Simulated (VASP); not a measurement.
# C (Fd-3m) in VASP: notebook

The runs below take C through single point, with LDA.

Everything below comes from runs of VASP 6.6.1. Logs are shortened: lines on timing, memory, paths and dates and some standing lists are left out, and cuts for length are marked.

## Step 1: The undisturbed crystal

It takes space group Fd-3m (No. 227, cubic). The conventional cell has a = 3.567 Å, b = 3.567 Å, c = 3.567 Å, α = 90.00°, β = 90.00°, γ = 90.00°. C (site symmetry -43m) has 4 C at 1.54 Å as nearest neighbours.

This isn't the form of C at room conditions, which is graphite.

## Step 2: Single point, LDA (grid = ENCUT=400 dk=1.6 cell=3x3x2 ISMEAR=0 SIGMA=0.05 LREAL=Auto EDIFF=1e-06)

Contents of INCAR:

```
PREC = Accurate
ENCUT = 400
EDIFF = 1E-6
ISMEAR = 0
SIGMA = 0.05
LREAL = Auto
LASPH = True
NELM = 120
ALGO = Fast
ISIF = 2
LWAVE = False
LCHARG = False
GGA = CA
NBANDS = 84
NCORE = 2
KPAR = 1
```

Contents of KPOINTS:

```
Automatic mesh
0
Gamma
  1 1 1
```

Contents of POSCAR:

```
C
1.0
    0.0000000000      5.3501100000      5.3501100000
    5.3501100000      0.0000000000      5.3501100000
    3.5667400000      3.5667400000      0.0000000000
C
36
Direct
    0.2500000000      0.2500000000      0.3750000000
    0.2500000000      0.2500000000      0.8750000000
    0.2500000000      0.5833333333      0.3750000000
    0.2500000000      0.5833333333      0.8750000000
    0.2500000000      0.9166666667      0.3750000000
    0.2500000000      0.9166666667      0.8750000000
    0.5833333333      0.2500000000      0.3750000000
    0.5833333333      0.2500000000      0.8750000000
    0.5833333333      0.5833333333      0.3750000000
    0.5833333333      0.5833333333      0.8750000000
    0.5833333333      0.9166666667      0.3750000000
    0.5833333333      0.9166666667      0.8750000000
    0.9166666667      0.2500000000      0.3750000000
    0.9166666667      0.2500000000      0.8750000000
    0.9166666667      0.5833333333      0.3750000000
    0.9166666667      0.5833333333      0.8750000000
    0.9166666667      0.9166666667      0.3750000000
    0.9166666667      0.9166666667      0.8750000000
    0.1666666667      0.1666666667      0.2500000000
    0.1666666667      0.1666666667      0.7500000000
    0.1666666667      0.5000000000      0.2500000000
    0.1666666667      0.5000000000      0.7500000000
    0.1666666667      0.8333333333      0.2500000000
    0.1666666667      0.8333333333      0.7500000000
    0.5000000000      0.1666666667      0.2500000000
    0.5000000000      0.1666666667      0.7500000000
    0.5000000000      0.5000000000      0.2500000000
    0.5000000000      0.5000000000      0.7500000000
    0.5000000000      0.8333333333      0.2500000000
    0.5000000000      0.8333333333      0.7500000000
    0.8333333333      0.1666666667      0.2500000000
    0.8333333333      0.1666666667      0.7500000000
    0.8333333333      0.5000000000      0.2500000000
    0.8333333333      0.5000000000      0.7500000000
    0.8333333333      0.8333333333      0.2500000000
    0.8333333333      0.8333333333      0.7500000000
```

Potentials or basis: VASP PAW LDA potentials, release 64 (C).

On the command line:

```bash
> cat potpaw_LDA.64/C/POTCAR > POTCAR
> mpirun -np 4 vasp_std > vasp.out
```

OUTCAR:

```text
PREC = Accurate
   ENCUT = 400
   EDIFF = 1E-6
   ISMEAR = 0
   LREAL = Auto
   LASPH = True
   NELM = 120
   ISIF = 2
   GGA = CA

 Found      1 irreducible k-points:

 Following reciprocal coordinates:
            Coordinates               Weight
  0.000000  0.000000  0.000000      1.000000
   k-points           NKPTS =      1   k-points in BZ     NKDIM =      1   number of bands    NBANDS=     84
   number of dos      NEDOS =    301   number of ions     NIONS =     36
   total plane-waves  NPLWV =  90000
   dimension x,y,z NGX =    50 NGY =   50 NGZ =   36
   dimension x,y,z NGXF=   100 NGYF=  100 NGZF=   72
   ions per type =              36
   NGX,Y,Z   is equivalent  to a cutoff of  10.99, 10.99, 11.86 a.u.
   NGXF,Y,Z  is equivalent  to a cutoff of  21.97, 21.97, 23.73 a.u.
 SYSTEM =  unknown system
   PREC   = accura    normal or accurate (medium, high low for compatibility)
   ISTART =      0    job   : 0-new  1-cont  2-samecut
   ICHARG =      2    charge: 1-file 2-atom 10-const
   ISPIN  =      1    spin polarized calculation?
   LNONCOLLINEAR =      F non collinear calculations
   LSORBIT =      F    spin-orbit coupling
   LASPH  =      T    aspherical Exc in radial PAW
   ENCUT  =  400.0 eV  29.40 Ry    5.42 a.u.  12.34 12.34  8.23*2*pi/ulx,y,z
   NELM   =    120;   NELMIN=  2; NELMDL= -5     # of ELM steps
   EDIFF  = 0.1E-05   stopping-criterion for ELM
   LREAL  =      T    real-space projection
   EDIFFG = 0.1E-04   stopping-criterion for IOM
   NSW    =      0    number of steps for IOM
   IBRION =     -1    ionic relax: 0-MD 1-quasi-New 2-CG
   NFREE  =      0    steps in history (QN), initial steepest desc. (CG)
   ISIF   =      2    stress and relaxation
   ISYM   =      2    0-nonsym 1-usesym 2-fastsym
   POTIM  = 0.5000    time-step for ionic-motion
   TEBEG  =    0.0;   TEEND  =   0.0 temperature during run
   PSTRESS=    0.0 pullay stress
   NELECT =     144.0000    total number of electrons
   NUPDOWN=      -1.0000    fix difference up-down
   EMIN   =  10.00;   EMAX   =-10.00  energy-range for DOS
   EFERMI =   0.00;   METHOD = LEGACY
   ISMEAR =     0;   SIGMA  =   0.05  broadening in eV -4-tet -1-fermi 0-gaus
   EFERMI_NEDOS =   21; number of points for ismear=-14 and -15
   IALGO  =     68    algorithm
   IMIX   =      4    mixing-type and parameters
     AMIX     =   0.40;   BMIX     =  1.00
     AMIX_MAG =   1.60;   BMIX_MAG =  1.00
  volume/ion in A,a.u.               =       5.67        38.28
  Fermi-wavevector in a.u.,A,eV,Ry     =   1.457203  2.753714 28.891161  2.123440
  Thomas-Fermi vector in A             =   2.574032
   LORBIT       =      0    0 simple, 1 ext, 2 COOP (PROOUT), +10 PAW based schemes
   GGA     = CA    functional components
   LHFCALC =     F    Hartree Fock is set to
   AEXX    =    0.0000 exact exchange contribution
   IVDW    =     0    specifies the selected vdW correction
   LEPSILON=     F    determine dielectric tensor
   LRPA    =     F    only Hartree local field effects (RPA)
 non-spin polarized calculation
 RMM-DIIS sequential band-by-band and
 Gauss-broadening in eV      SIGMA  =   0.05
  energy-cutoff  :      400.00
  volume of cell :      204.19
 maximum number of plane-waves:      3709
 NGX is ok and might be reduce to    50
   NGX = 25   NGY = 25   NGZ = 17

 number of electron     144.0000012 magnetization

 Free energy of the ion-electron system (eV)
  ---------------------------------------------------
  ext. energy  EPLUGINS =         0.00000000
  ---------------------------------------------------
  free energy    TOTEN  =      -349.95186850 eV

  energy without entropy =     -349.95186850  energy(sigma->0) =     -349.95186850

 E-fermi :  10.1073     XC(G=0): -13.4760

 val. band max:        9.8628480469   @ k =   0.0000   0.0000   0.0000
 cond. band min:      13.8919748696   @ k =   0.0000   0.0000   0.0000
 fundamental gap:      4.0291268227
 Fermi energy:        10.1072701098

 k-point     1 :       0.0000    0.0000    0.0000
  band No.  band energies     occupation
      1     -11.5424      2.00000
      2      -8.5200      2.00000
      3      -8.5200      2.00000
      4      -8.5200      2.00000
      5      -8.5200      2.00000
      6      -7.5174      2.00000
[... 76 lines left out ...]
     83      16.0274      0.00000
     84      17.9079      0.00000

------------------------ aborting loop because EDIFF is reached ----------------------------------------

  FORCE on cell =-STRESS in cart. coord.  units (eV):
  Direction    XX          YY          ZZ          XY          YZ          ZX
  --------------------------------------------------------------------------------------
  -------------------------------------------------------------------------------------
  Total       -3.9234920     -3.9234920    -26.0639286     16.0353419      0.4843715      0.4843713
  in kB      -30.7862284    -30.7862284   -204.5142570    125.8235503      3.8006884      3.8006870
  external PRESSURE =     -88.6955712 kB  Pullay stress =       0.0000000 kB

 VOLUME and BASIS-vectors are now :
 -----------------------------------------------------------------------------
  energy-cutoff  :      400.00
  volume of cell :      204.19
      direct lattice vectors                 reciprocal lattice vectors
     0.000000000  5.350110000  5.350110000    -0.093456022  0.093456022  0.093456022
     5.350110000  0.000000000  5.350110000     0.093456022 -0.093456022  0.093456022
     3.566740000  3.566740000  0.000000000     0.140184034  0.140184034 -0.140184034

 POSITION                                       TOTAL-FORCE (eV/Angst)
 -----------------------------------------------------------------------------------
      2.67505      2.67505      2.67505        -0.083446     -0.083446      0.084410
      4.45843      4.45843      2.67505        -0.083446     -0.083446      0.084410
      4.45842      2.67505      4.45842        -0.083446     -0.083446      0.084410
      6.24179      4.45843      4.45842        -0.083446     -0.083446      0.084410
      6.24180      2.67505      6.24180        -0.083446     -0.083446      0.084410
      8.02517      4.45843      6.24180        -0.083446     -0.083446      0.084410
[... 28 lines left out ...]
      5.35011      5.35011      8.91685         0.083446      0.083446     -0.084410
      7.13348      7.13348      8.91685         0.083446      0.083446     -0.084410
 -----------------------------------------------------------------------------------
    total drift:                                0.000002      0.000002      0.000003

  FREE ENERGIE OF THE ION-ELECTRON SYSTEM (eV)
  ---------------------------------------------------
  free  energy   TOTEN  =      -349.9518685038 eV

  energy  without entropy=     -349.9518685038  energy(sigma->0) =     -349.95186850
```

Wall time 9 s (4 MPI ranks of Intel Xeon Platinum 8488C (Sapphire Rapids), shared host); peak memory 0.15 GiB.

These settings aren't checked as converged: the numbers below hold their error.

Results:

```
Free energy            : -349.9519 eV
Band gap on the k mesh : 4.03 eV
```

Caveat: the k mesh is coarse (spacing up to 1.53 Å⁻¹), so the values aren't converged; the cutoff is under 1.25 times the usual one of these potentials, so pressure, stress and relaxed cells hold a basis-set (Pulay) error; the result breaks the symmetry of the cell; an odd mesh through Γ misses points on the zone boundary, where band edges often lie; the run breaks the cell's symmetry a little.

## Step 3: Single point, LDA (grid = ENCUT=400 dk=0.6 cell=3x3x2 ISMEAR=0 SIGMA=0.05 LREAL=Auto EDIFF=1e-06)

Changes to INCAR since step 2:

```diff
@@ -14,3 +14,3 @@
 NBANDS = 84
-NCORE = 2
-KPAR = 1
+NCORE = 1
+KPAR = 2
```

Contents of KPOINTS:

```
Automatic mesh
0
Gamma
  2 2 3
```

POSCAR is that of step 2.

Potentials or basis: VASP PAW LDA potentials, release 64 (C).

On the command line:

```bash
> cat potpaw_LDA.64/C/POTCAR > POTCAR
> mpirun -np 4 vasp_std > vasp.out
```

OUTCAR:

```text
PREC = Accurate
   ENCUT = 400
   EDIFF = 1E-6
   ISMEAR = 0
   LREAL = Auto
   LASPH = True
   NELM = 120
   ISIF = 2
   GGA = CA

 Found      6 irreducible k-points:

 Following reciprocal coordinates:
            Coordinates               Weight
  0.000000  0.000000  0.000000      1.000000
  0.500000  0.000000  0.000000      2.000000
  0.500000  0.500000  0.000000      1.000000
  0.000000  0.000000  0.333333      2.000000
  0.500000  0.000000  0.333333      4.000000
  0.500000  0.500000  0.333333      2.000000
   k-points           NKPTS =      6   k-points in BZ     NKDIM =      6   number of bands    NBANDS=     84
   number of dos      NEDOS =    301   number of ions     NIONS =     36
   total plane-waves  NPLWV =  90000
   dimension x,y,z NGX =    50 NGY =   50 NGZ =   36
   dimension x,y,z NGXF=   100 NGYF=  100 NGZF=   72
   ions per type =              36
   NGX,Y,Z   is equivalent  to a cutoff of  10.99, 10.99, 11.86 a.u.
   NGXF,Y,Z  is equivalent  to a cutoff of  21.97, 21.97, 23.73 a.u.
 SYSTEM =  unknown system
   PREC   = accura    normal or accurate (medium, high low for compatibility)
   ISTART =      0    job   : 0-new  1-cont  2-samecut
   ICHARG =      2    charge: 1-file 2-atom 10-const
   ISPIN  =      1    spin polarized calculation?
   LNONCOLLINEAR =      F non collinear calculations
   LSORBIT =      F    spin-orbit coupling
   LASPH  =      T    aspherical Exc in radial PAW
   ENCUT  =  400.0 eV  29.40 Ry    5.42 a.u.  12.34 12.34  8.23*2*pi/ulx,y,z
   NELM   =    120;   NELMIN=  2; NELMDL= -5     # of ELM steps
   EDIFF  = 0.1E-05   stopping-criterion for ELM
   LREAL  =      T    real-space projection
   EDIFFG = 0.1E-04   stopping-criterion for IOM
   NSW    =      0    number of steps for IOM
   IBRION =     -1    ionic relax: 0-MD 1-quasi-New 2-CG
   NFREE  =      0    steps in history (QN), initial steepest desc. (CG)
   ISIF   =      2    stress and relaxation
   ISYM   =      2    0-nonsym 1-usesym 2-fastsym
   POTIM  = 0.5000    time-step for ionic-motion
   TEBEG  =    0.0;   TEEND  =   0.0 temperature during run
   PSTRESS=    0.0 pullay stress
   NELECT =     144.0000    total number of electrons
   NUPDOWN=      -1.0000    fix difference up-down
   EMIN   =  10.00;   EMAX   =-10.00  energy-range for DOS
   EFERMI =   0.00;   METHOD = LEGACY
   ISMEAR =     0;   SIGMA  =   0.05  broadening in eV -4-tet -1-fermi 0-gaus
   EFERMI_NEDOS =   21; number of points for ismear=-14 and -15
   IALGO  =     68    algorithm
   IMIX   =      4    mixing-type and parameters
     AMIX     =   0.40;   BMIX     =  1.00
     AMIX_MAG =   1.60;   BMIX_MAG =  1.00
  volume/ion in A,a.u.               =       5.67        38.28
  Fermi-wavevector in a.u.,A,eV,Ry     =   1.457203  2.753714 28.891161  2.123440
  Thomas-Fermi vector in A             =   2.574032
   LORBIT       =      0    0 simple, 1 ext, 2 COOP (PROOUT), +10 PAW based schemes
   GGA     = CA    functional components
   LHFCALC =     F    Hartree Fock is set to
   AEXX    =    0.0000 exact exchange contribution
   IVDW    =     0    specifies the selected vdW correction
   LEPSILON=     F    determine dielectric tensor
   LRPA    =     F    only Hartree local field effects (RPA)
 non-spin polarized calculation
 RMM-DIIS sequential band-by-band and
 Gauss-broadening in eV      SIGMA  =   0.05
  energy-cutoff  :      400.00
  volume of cell :      204.19
 maximum number of plane-waves:      3728
 NGX is ok and might be reduce to    50
   NGX = 25   NGY = 25   NGZ = 17

 number of electron     144.0000012 magnetization

 Free energy of the ion-electron system (eV)
  ---------------------------------------------------
  ext. energy  EPLUGINS =         0.00000000
  ---------------------------------------------------
  free energy    TOTEN  =      -364.26672550 eV

  energy without entropy =     -364.26672550  energy(sigma->0) =     -364.26672550

 E-fermi :  10.0420     XC(G=0): -13.4991

 val. band max:        9.7469029531   @ k =   0.0000   0.0000   0.0000
 cond. band min:      13.8507823071   @ k =   0.0000   0.0000   0.0000
 fundamental gap:      4.1038793540
 Fermi energy:        10.0419670910

 k-point     1 :       0.0000    0.0000    0.0000
  band No.  band energies     occupation
      1     -11.5967      2.00000
      2      -8.5787      2.00000
      3      -8.5787      2.00000
      4      -8.5787      2.00000
      5      -8.5787      2.00000
      6      -7.5779      2.00000
[... 76 lines left out ...]
     83      16.0121      0.00000
     84      17.8387      0.00000

 k-point     2 :       0.5000    0.0000    0.0000
  band No.  band energies     occupation
      1     -10.8304      2.00000
      2     -10.8304      2.00000
      3      -8.8185      2.00000
      4      -8.8185      2.00000
      5      -6.9009      2.00000
      6      -6.9009      2.00000
[... 76 lines left out ...]
     83      16.7770      0.00000
     84      17.0426      0.00000

 k-point     3 :       0.5000    0.5000    0.0000
  band No.  band energies     occupation
      1     -10.5757      2.00000
      2     -10.5757      2.00000
      3      -9.5678      2.00000
      4      -9.5677      2.00000
      5      -6.9009      2.00000
      6      -6.9009      2.00000
[... 76 lines left out ...]
     83      16.7748      0.00000
     84      16.7779      0.00000

 k-point     4 :       0.0000    0.0000    0.3333
  band No.  band energies     occupation
      1     -10.8304      2.00000
      2      -8.8185      2.00000
      3      -8.8185      2.00000
      4      -8.8185      2.00000
      5      -8.5787      2.00000
      6      -8.5787      2.00000
[... 76 lines left out ...]
     83      16.5472      0.00000
     84      16.8725      0.00000

 k-point     5 :       0.5000    0.0000    0.3333
  band No.  band energies     occupation
      1     -10.5757      2.00000
      2      -9.5677      2.00000
      3      -9.5677      2.00000
      4      -8.8185      2.00000
      5      -8.8185      2.00000
      6      -6.9009      2.00000
[... 76 lines left out ...]
     83      17.3914      0.00000
     84      17.5841      0.00000

 k-point     6 :       0.5000    0.5000    0.3333
  band No.  band energies     occupation
      1     -10.8304      2.00000
      2      -9.5677      2.00000
      3      -8.8185      2.00000
      4      -8.8185      2.00000
      5      -8.8185      2.00000
      6      -6.9009      2.00000
[... 76 lines left out ...]
     83      17.3887      0.00000
     84      17.4728      0.00000

------------------------ aborting loop because EDIFF is reached ----------------------------------------

  FORCE on cell =-STRESS in cart. coord.  units (eV):
  Direction    XX          YY          ZZ          XY          YZ          ZX
  --------------------------------------------------------------------------------------
  -------------------------------------------------------------------------------------
  Total      -19.7701969    -19.7701969    -19.7687151     -0.0018077      0.0013158      0.0013158
  in kB     -155.1296120   -155.1296120   -155.1179852     -0.0141841      0.0103243      0.0103244
  external PRESSURE =    -155.1257364 kB  Pullay stress =       0.0000000 kB

 VOLUME and BASIS-vectors are now :
 -----------------------------------------------------------------------------
  energy-cutoff  :      400.00
  volume of cell :      204.19
      direct lattice vectors                 reciprocal lattice vectors
     0.000000000  5.350110000  5.350110000    -0.093456022  0.093456022  0.093456022
     5.350110000  0.000000000  5.350110000     0.093456022 -0.093456022  0.093456022
     3.566740000  3.566740000  0.000000000     0.140184034  0.140184034 -0.140184034

 POSITION                                       TOTAL-FORCE (eV/Angst)
 -----------------------------------------------------------------------------------
      2.67505      2.67505      2.67505         0.000018      0.000018     -0.000009
      4.45843      4.45843      2.67505         0.000018      0.000018     -0.000009
      4.45842      2.67505      4.45842         0.000018      0.000018     -0.000009
      6.24179      4.45843      4.45842         0.000018      0.000018     -0.000009
      6.24180      2.67505      6.24180         0.000018      0.000018     -0.000009
      8.02517      4.45843      6.24180         0.000018      0.000018     -0.000009
[... 28 lines left out ...]
      5.35011      5.35011      8.91685        -0.000018     -0.000018      0.000009
      7.13348      7.13348      8.91685        -0.000018     -0.000018      0.000009
 -----------------------------------------------------------------------------------
    total drift:                                0.000002      0.000002      0.000003

  FREE ENERGIE OF THE ION-ELECTRON SYSTEM (eV)
  ---------------------------------------------------
  free  energy   TOTEN  =      -364.2667254950 eV

  energy  without entropy=     -364.2667254950  energy(sigma->0) =     -364.26672550
```

It took 48 s on 4 MPI ranks of Intel Xeon Platinum 8488C (Sapphire Rapids), shared host; peak memory 0.2 GiB.

The run converged, but some of its settings lie outside the range that counts as converged, so its numbers aren't taken as properties of the crystal.

Results:

```
Free energy            : -364.2667 eV
Band gap on the k mesh : 4.10 eV
```

Caveat: the k mesh is coarse (spacing up to 0.51 Å⁻¹), so the values aren't converged; the cutoff is under 1.25 times the usual one of these potentials, so pressure, stress and relaxed cells hold a basis-set (Pulay) error; an odd mesh through Γ misses points on the zone boundary, where band edges often lie.

## Step 4: Single point, LDA (grid = ENCUT=340 dk=0.45 cell=3x3x2 ISMEAR=0 SIGMA=0.05 LREAL=Auto EDIFF=1e-06)

Changes to INCAR since step 3:

```diff
@@ -1,3 +1,3 @@
 PREC = Accurate
-ENCUT = 400
+ENCUT = 340
 EDIFF = 1E-6
```

Contents of KPOINTS:

```
Automatic mesh
0
Gamma
  3 3 4
```

POSCAR is that of step 3.

On the command line:

```bash
> cat potpaw_LDA.64/C/POTCAR > POTCAR
> mpirun -np 4 vasp_std > vasp.out
```

Wall time 69 s (4 MPI ranks of Intel Xeon Platinum 8488C (Sapphire Rapids), shared host); peak memory 0.19 GiB.

The run converged, but a check on its numbers failed (symmetry, net force, bounds or a known fault of this set-up), so they aren't taken as properties of the crystal.

Caveat: the cutoff lies under the usual one of these potentials, so the numbers hold a large basis-set error; an odd mesh through Γ misses points on the zone boundary, where band edges often lie.

## Step 5: The reference run

An earlier run on the cell as given: functional PBE; potentials or basis VASP PAW PBE potentials, release 64 (C); cutoff 520 eV; k mesh 13 × 13 × 13; occupations fermi-dirac, width 0.05 eV; no spin polarisation.

* Pressure: 2.5 GPa
* Band gap on the k mesh: 4.14 eV, indirect (least direct gap 5.59 eV)
